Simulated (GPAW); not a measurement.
# Ga2Cu (P4/mmm) in GPAW: convergence with k mesh

Aim: find how far k mesh must go before the results for Ga2Cu settle, at r2SCAN. This setting moves, with any that are tied to it; all else stays.

Program: GPAW 26.7.0. These are calculated values, not measurements. Logs are shortened: lines on timing, memory, paths and dates and some standing lists are left out, and cuts for length are marked. The log counts tension as positive stress, the text compression.

### 1 The structure

The structure is tetragonal, space group P4/mmm (No. 123). The conventional cell has a = 2.830 Å, b = 2.830 Å, c = 5.839 Å, α = 90.00°, β = 90.00°, γ = 90.00°. Around Ga (site symmetry 4mm) lie 1 Ga at 2.39 Å and 4 Cu at 2.64 Å. Around Cu (site symmetry 4/mmm) lie 8 Ga at 2.64 Å and 4 Cu at 2.83 Å.

### 2 With k mesh 2 × 2 × 1

run.py reads:

```python
from ase.dft.bandgap import bandgap
from ase.io import read, write
from ase.units import GPa
from gpaw import GPAW, PW

atoms = read('Ga2Cu.xyz')

calc = GPAW(mode=PW(600),
            xc='MGGA_X_R2SCAN+MGGA_C_R2SCAN',
            kpts={'size': (2, 2, 1), 'gamma': True},
            occupations={'name': 'fermi-dirac', 'width': 0.05},
            nbands=20,
            convergence={'density': 1e-05, 'energy': 1e-05},
            maxiter=100,
            txt='gpaw.txt')
atoms.calc = calc
energy = atoms.get_potential_energy()
forces = atoms.get_forces()
stress = atoms.get_stress()
calc.write('gs.gpw')
write('result.traj', atoms)
print(f'Energy: {energy:.6f} eV')
print('Forces (eV/A):')
print(forces.round(4))
print('Stress (GPa):', (stress / GPa).round(3))
print('Fermi level:', round(calc.get_fermi_level(), 4), 'eV')
print(f'Gap: {bandgap(calc)[0]:.4f} eV, direct: {bandgap(calc, direct=True)[0]:.4f} eV')
```

Ga2Cu.xyz reads:

```xyz
3
Lattice="2.8300000000 0.0000000000 0.0000000000 0.0000000000 2.8300000000 0.0000000000 0.0000000000 0.0000000000 5.8390000000" Properties=species:S:1:pos:R:3 pbc="T T T"
Ga     1.4150000000      1.4150000000      4.1164950000
Ga     1.4150000000      1.4150000000      1.7225050000
Cu     0.0000000000      0.0000000000      0.0000000000
```

Potentials or basis: GPAW PAW data sets (gpaw-data 1.2.1), pw.

Run with:

```bash
$ OMP_NUM_THREADS=1 python run.py
```

It took 7.9 s on 1 thread of Arm Neoverse V1, shared host; peak memory 0.25 GiB.

Results:

```yaml
Free_energy: -30.3434 eV
Pressure: -9.5 GPa
Largest_force: 0.867 eV/Å
Band_gap_on_the_k_mesh: none (metal or under the smearing width)
```

### 3 With k mesh 3 × 3 × 2

run.py, as its differences from that of step 2:

```diff
@@ -9,3 +9,3 @@
             xc='MGGA_X_R2SCAN+MGGA_C_R2SCAN',
-            kpts={'size': (2, 2, 1), 'gamma': True},
+            kpts={'size': (3, 3, 2), 'gamma': True},
             occupations={'name': 'fermi-dirac', 'width': 0.05},
```

Ga2Cu.xyz is that of step 2.

Potentials or basis: GPAW PAW data sets (gpaw-data 1.2.1), pw.

Run with:

```bash
$ OMP_NUM_THREADS=1 python run.py
```

Run time: 12 s. Hardware: 1 thread of Arm Neoverse V1, shared host; peak memory 0.25 GiB.

Results:

```yaml
Free_energy: -29.6703 eV
Pressure: -1.0 GPa
Largest_force: 1.372 eV/Å
Band_gap_on_the_k_mesh: none (metal or under the smearing width)
```

### 4 With k mesh 4 × 4 × 2

run.py, as its differences from that of step 3:

```diff
@@ -9,3 +9,3 @@
             xc='MGGA_X_R2SCAN+MGGA_C_R2SCAN',
-            kpts={'size': (3, 3, 2), 'gamma': True},
+            kpts={'size': (4, 4, 2), 'gamma': True},
             occupations={'name': 'fermi-dirac', 'width': 0.05},
```

Ga2Cu.xyz is that of step 3.

Run with:

```bash
$ OMP_NUM_THREADS=1 python run.py
```

Wall time 20 s (1 thread of Arm Neoverse V1, shared host); peak memory 0.25 GiB.

What came out:

```
Free energy            : -30.2957 eV
Pressure               : -0.4 GPa
Largest force          : 1.108 eV/Å
Band gap on the k mesh : none (metal or under the smearing width)
```

### 5 With k mesh 5 × 5 × 3

run.py, as its differences from that of step 4:

```diff
@@ -9,3 +9,3 @@
             xc='MGGA_X_R2SCAN+MGGA_C_R2SCAN',
-            kpts={'size': (4, 4, 2), 'gamma': True},
+            kpts={'size': (5, 5, 3), 'gamma': True},
             occupations={'name': 'fermi-dirac', 'width': 0.05},
```

Ga2Cu.xyz is that of step 4.

Run with:

```bash
$ OMP_NUM_THREADS=1 python run.py
```

It took 20 s on 1 thread of Arm Neoverse V1, shared host; peak memory 0.25 GiB.

It converged, with:

* Free energy: -30.4934 eV
* Pressure: -3.2 GPa
* Largest force: 1.286 eV/Å
* Band gap on the k mesh: none (metal or under the smearing width)

### 6 With k mesh 6 × 6 × 3

run.py, as its differences from that of step 5:

```diff
@@ -9,3 +9,3 @@
             xc='MGGA_X_R2SCAN+MGGA_C_R2SCAN',
-            kpts={'size': (5, 5, 3), 'gamma': True},
+            kpts={'size': (6, 6, 3), 'gamma': True},
             occupations={'name': 'fermi-dirac', 'width': 0.05},
```

Ga2Cu.xyz is that of step 5.

Potentials or basis: GPAW PAW data sets (gpaw-data 1.2.1), pw.

Run with:

```bash
$ OMP_NUM_THREADS=1 python run.py
```

Run time: 32 s. Hardware: 1 thread of Arm Neoverse V1, shared host; peak memory 0.26 GiB.

Results (log left out):

```yaml
Free_energy: -30.3237 eV
Pressure: -2.2 GPa
Largest_force: 1.008 eV/Å
Band_gap_on_the_k_mesh: none (metal or under the smearing width)
```

### 7 With k mesh 7 × 7 × 4

run.py, as its differences from that of step 6:

```diff
@@ -9,3 +9,3 @@
             xc='MGGA_X_R2SCAN+MGGA_C_R2SCAN',
-            kpts={'size': (6, 6, 3), 'gamma': True},
+            kpts={'size': (7, 7, 4), 'gamma': True},
             occupations={'name': 'fermi-dirac', 'width': 0.05},
```

Ga2Cu.xyz is that of step 6.

Run with:

```bash
$ OMP_NUM_THREADS=1 python run.py
```

Run time: 45 s. Hardware: 1 thread of Arm Neoverse V1, shared host; peak memory 0.27 GiB.

It converged, with:

| Quantity | Value |
| --- | --- |
| Free energy | -30.2692 eV |
| Pressure | -2.4 GPa |
| Largest force | 1.056 eV/Å |
| Band gap on the k mesh | none (metal or under the smearing width) |

### 8 With k mesh 8 × 8 × 4

run.py, as its differences from that of step 7:

```diff
@@ -9,3 +9,3 @@
             xc='MGGA_X_R2SCAN+MGGA_C_R2SCAN',
-            kpts={'size': (7, 7, 4), 'gamma': True},
+            kpts={'size': (8, 8, 4), 'gamma': True},
             occupations={'name': 'fermi-dirac', 'width': 0.05},
```

Ga2Cu.xyz is that of step 7.

Run with:

```bash
$ OMP_NUM_THREADS=1 python run.py
```

It took 69 s on 1 thread of Arm Neoverse V1, shared host; peak memory 0.28 GiB.

It converged, with:

| Property | Result |
| --- | --- |
| Free energy | -30.3576 eV |
| Pressure | -2.5 GPa |
| Largest force | 1.149 eV/Å |
| Band gap on the k mesh | none (metal or under the smearing width) |

### 9 With k mesh 10 × 10 × 5

run.py, as its differences from that of step 8:

```diff
@@ -9,3 +9,3 @@
             xc='MGGA_X_R2SCAN+MGGA_C_R2SCAN',
-            kpts={'size': (8, 8, 4), 'gamma': True},
+            kpts={'size': (10, 10, 5), 'gamma': True},
             occupations={'name': 'fermi-dirac', 'width': 0.05},
```

Ga2Cu.xyz is that of step 8.

Potentials or basis: GPAW PAW data sets (gpaw-data 1.2.1), pw.

Run with:

```bash
$ OMP_NUM_THREADS=1 python run.py
```

Wall time 91 s (1 thread of Arm Neoverse V1, shared host); peak memory 0.3 GiB.

Results (log left out):

| Property | Result |
| --- | --- |
| Free energy | -30.3363 eV |
| Pressure | -2.4 GPa |
| Largest force | 1.007 eV/Å |
| Band gap on the k mesh | none (metal or under the smearing width) |

### 10 With k mesh 12 × 12 × 6

run.py, as its differences from that of step 9:

```diff
@@ -9,3 +9,3 @@
             xc='MGGA_X_R2SCAN+MGGA_C_R2SCAN',
-            kpts={'size': (10, 10, 5), 'gamma': True},
+            kpts={'size': (12, 12, 6), 'gamma': True},
             occupations={'name': 'fermi-dirac', 'width': 0.05},
```

Ga2Cu.xyz is that of step 9.

Potentials or basis: GPAW PAW data sets (gpaw-data 1.2.1), pw.

Run with:

```bash
$ OMP_NUM_THREADS=1 python run.py
```

gpaw.txt:

```text
__  _  _
 | _ |_)|_||  |
 |__||  | ||/\| - 26.7.0

Input parameters:
  mode=PW(ecut=600.0),
  convergence={'density': 1e-05, 'energy': 1e-05},
  kpts=MonkhorstPack(size=(12, 12, 6), gamma=True),
  maxiter=100,
  nbands=20,
  occupations=Occupations(name='fermi-dirac', width=0.05),
  xc=XC(name='MGGA_X_R2SCAN+MGGA_C_R2SCAN')

Diagonalizing LCAO Hamiltonian
Converting LCAO to pw mode
   .------.
  /|      |
 * |      |
 | |  Ga  |
 | |      |
 | |      |
 | |  Ga  |
 | .------.
 |/      /
 Cu-----*

Atoms  # Å, Bohr magnetons
|   | symbol |        x |        y |        z |    initial magnetic moments |
|---|--------|----------|----------|----------|-----------------------------|
| 0 |     Ga | 1.415000 | 1.415000 | 4.116495 | ( 0.0000,  0.0000,  0.0000) |
| 1 |     Ga | 1.415000 | 1.415000 | 1.722505 | ( 0.0000,  0.0000,  0.0000) |
| 2 |     Cu | 0.000000 | 0.000000 | 0.000000 | ( 0.0000,  0.0000,  0.0000) |

Unit cell  # Å
| periodic |        x |        y |        z |  lengths |    angles |
|----------|----------|----------|----------|----------|-----------|
|      yes | 2.830000 | 0.000000 | 0.000000 | 2.830000 | 90.000000 |
|      yes | 0.000000 | 2.830000 | 0.000000 | 2.830000 | 90.000000 |
|      yes | 0.000000 | 0.000000 | 5.839000 | 5.839000 | 90.000000 |

Number of symmetries: 16
Symmetry operations  # r_c * U_cc + t_c -> r_c
|    | kind |            matrix            |
|----|------|------------------------------|
|  0 |  E   |  1, 0, 0,  0, 1, 0,  0, 0, 1 |
|  1 |  σ   |  1, 0, 0,  0, 1, 0,  0, 0,-1 |
|  2 |  σ   |  1, 0, 0,  0,-1, 0,  0, 0, 1 |
|  3 |  C2  |  1, 0, 0,  0,-1, 0,  0, 0,-1 |
|  4 |  σ   |  0, 1, 0,  1, 0, 0,  0, 0, 1 |
|  5 |  C2  |  0, 1, 0,  1, 0, 0,  0, 0,-1 |
|  6 |  C4  |  0, 1, 0, -1, 0, 0,  0, 0, 1 |
|  7 |  S4  |  0, 1, 0, -1, 0, 0,  0, 0,-1 |
|  8 |  C4  |  0,-1, 0,  1, 0, 0,  0, 0, 1 |
|  9 |  S4  |  0,-1, 0,  1, 0, 0,  0, 0,-1 |
| 10 |  σ   |  0,-1, 0, -1, 0, 0,  0, 0, 1 |
| 11 |  C2  |  0,-1, 0, -1, 0, 0,  0, 0,-1 |
| 12 |  σ   | -1, 0, 0,  0, 1, 0,  0, 0, 1 |
| 13 |  C2  | -1, 0, 0,  0, 1, 0,  0, 0,-1 |
| 14 |  C2  | -1, 0, 0,  0,-1, 0,  0, 0, 1 |
| 15 |  i   | -1, 0, 0,  0,-1, 0,  0, 0,-1 |

BZ-sampling:
  Number of BZ points: 864
  Number of IBZ points: 112

  Monkhorst-Pack size: [12, 12, 6]
  Monkhorst-Pack shift: [0.041666666666666664, 0.041666666666666664, 0.08333333333333333]

K-points  # in reciprocal-cell coordinates
|     |                                coordinates |     weight |
|-----|--------------------------------------------|------------|
|   0 | ( -0.00000000,  -0.00000000,   0.00000000) | 0.00115741 |
|   1 | ( -0.00000000,  -0.00000000,   0.16666667) | 0.00231481 |
|   2 | ( -0.00000000,  -0.00000000,   0.33333333) | 0.00231481 |
|   3 | ( -0.00000000,  -0.00000000,   0.50000000) | 0.00115741 |
|   4 | (  0.08333333,  -0.00000000,   0.00000000) | 0.00462963 |
|   5 | (  0.08333333,  -0.00000000,   0.16666667) | 0.00925926 |
|   6 | (  0.08333333,  -0.00000000,   0.33333333) | 0.00925926 |
|   7 | (  0.08333333,  -0.00000000,   0.50000000) | 0.00462963 |
|   8 | (  0.08333333,   0.08333333,   0.00000000) | 0.00462963 |
|   9 | (  0.08333333,   0.08333333,   0.16666667) | 0.00925926 |
| ... |                                            |            |
| 111 | (  0.50000000,   0.50000000,   0.50000000) | 0.00115741 |

Plane wave coefficients: 1584
Cutoff: 600.0 eV

Spin-components: 1 (collinear spins)
Bands:           20
Projectors:      16
Spin-degeneracy: 2
Datatype:        complex128

Parallelization:
  kpt:    1
  domain: 1
  band:   1

Density:
  Valence electrons: 17.0
  Components: 1
  Grid points: [16 16 35]
  Charge: 0.0  # |e|

Potential:
  Grid points: [16 16 35]

species:
  Ga:
    name:    Gallium
    Z:       31.0
    valence: 3
    core:    28
    charge:  0.0  # [|e|]
    compensation charges:
      type: gauss
      rc: 0.37  # [Å]
      lmax: 2
    cutoffs:
      filter: 2.06  # [Å]
      core: 4.17  # [Å]
    projectors
    | kind |    occ | energy [eV] | rcut [Å] |
    |------|--------|-------------|----------|
    |   4s |  2.000 |      -8.945 |    1.164 |
    |   4p |  1.000 |      -2.580 |    1.164 |
    |    s |        |      18.266 |    1.164 |
    |    p |        |      24.631 |    1.164 |
    |    d |        |       0.000 |    1.164 |

    Using partial waves for Ga as LCAO basis

  Cu:
    name:    Copper
    Z:       29.0
    valence: 11
    core:    18
    charge:  0.0  # [|e|]
    compensation charges:
      type: gauss
      rc: 0.33  # [Å]
      lmax: 2
    cutoffs:
      filter: 2.06  # [Å]
      core: 2.43  # [Å]
    projectors
    | kind |    occ | energy [eV] | rcut [Å] |
    |------|--------|-------------|----------|
    |   4s |  1.000 |      -4.609 |    1.164 |
    |   4p |  0.000 |      -0.698 |    1.164 |
    |   3d | 10.000 |      -5.039 |    1.058 |
    |    s |        |      22.603 |    1.164 |
    |    p |        |      26.513 |    1.164 |
    |    d |        |      22.172 |    1.058 |

    Using partial waves for Cu as LCAO basis

Reference energy: -150790.794899  # eV

eigensolver:
  PPCG
  Converge bands: occupied
  niter=2

density mixing:
  MSR1-Mixer
  Pratt-step length: 0.05
  Maximum mixing coefficient: 0.75
  Old densities: 10
  SVD Regularization: 0.005
  Good broyden scale: 1.0
  Trust region scale: 1.0
  Backstep threshold: 4.0
  History deletion threshold: 6.0
  Fourier metric: weight=20.0, sigma=0.015

occupation numbers:
  Fermi-Dirac:
    width: 0.0500  # eV

poisson solver:
  ecut: 4800.0  # eV

xc functional:
  name: MGGA_X_R2SCAN+MGGA_C_R2SCAN with 2 nearest neighbor stencil

convergence criteria:
[... 6 lines left out ...]
|iter     | |      energy | eigst |  dens |
|---------|-|-------------|-------|-------|
|iter:   1| |  -31.534188 | +0.07 |       |
|iter:   2| |  -30.460261 | -1.46 | -0.86 |
|iter:   3| |  -30.257135 | -1.90 | -1.05 |
|iter:   4| |  -30.278371 | -2.26 | -1.23 |
|iter:   5| |  -30.334327 | -2.27 | -1.43 |
|iter:   6| |  -30.336274 | -3.50 | -1.81 |
|iter:   7| |  -30.338565 | -3.60 | -2.07 |
|iter:   8| |  -30.338486 | -5.50 | -2.92 |
|iter:   9| |  -30.338452c| -6.03 | -3.21 |
|iter:  10| |  -30.338452c| -7.17 | -3.73 |
|iter:  11| |  -30.338452c| -7.65c| -4.14 |
|iter:  12| |  -30.338453c| -7.92c| -5.13c|

Converged in 12 steps
Energy contributions relative to reference atoms: (reference = -150790.794899)

Energy contributions:
  Kinetic:          17.698609
  Coulomb:         -14.618841
  Zero:              0.037241
  External:          0.000000
  Xc:              -33.451715
  Entropy:          -0.007493
  Spinorbit:         0.000000
  ----------------------------
  Free energy:     -30.342199
  Extrapolated:    -30.338453

dipole moment: (-6.122787, -6.122787, -12.632846)  # |e|*Ang

Fermi level: 7.224
Eigenvalues  # (at kpt = [-0.000, -0.000, 0.000])
| band index |      eig [eV] | occ [0-2] |
|------------|---------------|-----------|
|          0 |        -4.684 |     2.000 |
|          1 |        -0.673 |     2.000 |
|          2 |         0.701 |     2.000 |
|          3 |         2.937 |     2.000 |
|          4 |         3.691 |     2.000 |
|          5 |         3.786 |     2.000 |
[... 8 lines left out ...]
|         14 |        18.366 |     0.000 |
|         15 |        19.581 |     0.000 |
|        ... |               |           |
|         19 |        22.659 |     0.000 |

No gap
No difference between direct/indirect transitions

Forces  # eV/Ang
|       x |       y |        z |
|---------|---------|----------|
| 0.00000 | 0.00000 |  1.05767 |  # Ga   0
| 0.00000 | 0.00000 | -1.05767 |  # Ga   1
| 0.00000 | 0.00000 |  0.00000 |  # Cu   2

Stress tensor  # eV/Ang^3
|        x |        y |        z |
|----------|----------|----------|
| 0.021571 | 0.000000 | 0.000000 |
| 0.000000 | 0.021571 | 0.000000 |
| 0.000000 | 0.000000 | 0.005378 |

# Writing to gs.gpw (mode='')
```

stdout:

```text
Energy: -30.338453 eV
Forces (eV/A):
[[ 0.      0.      1.0577]
 [ 0.      0.     -1.0577]
 [ 0.      0.      0.    ]]
Stress (GPa): [3.456 3.456 0.862 0.    0.    0.   ]
Fermi level: 7.2235 eV
Gap: 0.0000 eV, direct: 0.0000 eV
```

Wall time 2.6 min (1 thread of Arm Neoverse V1, shared host); peak memory 0.34 GiB.

Results:

```
Free energy            : -30.3422 eV
Pressure               : -2.6 GPa
Largest force          : 1.058 eV/Å
Band gap on the k mesh : none (metal or under the smearing width)
```

### 11 Result

| k mesh | energy less the tightest run, at zero smearing (meV/atom) | pressure (GPa) | largest force (eV/Å) | SCF cycles | CPU time (s) | peak memory (GiB) |
| --- | --- | --- | --- | --- | --- | --- |
| 2 × 2 × 1 | -1.63 | -9.46 | 0.867 | 12 | 7.9 | 0.25 |
| 3 × 3 × 2 | 225.28 | -0.95 | 1.372 | 12 | 12 | 0.25 |
| 4 × 4 × 2 | 14.39 | -0.38 | 1.108 | 12 | 20 | 0.25 |
| 5 × 5 × 3 | -51.03 | -3.17 | 1.286 | 12 | 20 | 0.25 |
| 6 × 6 × 3 | 7.08 | -2.20 | 1.008 | 12 | 32 | 0.26 |
| 7 × 7 × 4 | 24.14 | -2.42 | 1.056 | 12 | 45 | 0.27 |
| 8 × 8 × 4 | -5.06 | -2.45 | 1.149 | 12 | 69 | 0.28 |
| 10 × 10 × 5 | 1.36 | -2.40 | 1.007 | 12 | 91 | 0.3 |
| 12 × 12 × 6 | 0.00 | -2.59 | 1.058 | 12 | 160 | 0.34 |

Not settled before the last step: the energy (to 1 meV/atom), the pressure (to 0.1 GPa), the largest force (to 0.005 eV/Å). Meshes of other sizes hit other points, so gaps and Fermi surfaces needn't settle smoothly. The tightest run that finished is the yardstick and may itself not be fully converged.

Caveats: with these Cu and Au data sets, volumes or pressures lay over 1.5 % or 2 GPa off other programs in two to four cells of ten; the PAW data sets were made with another functional, which shifts forces and pressure a little.
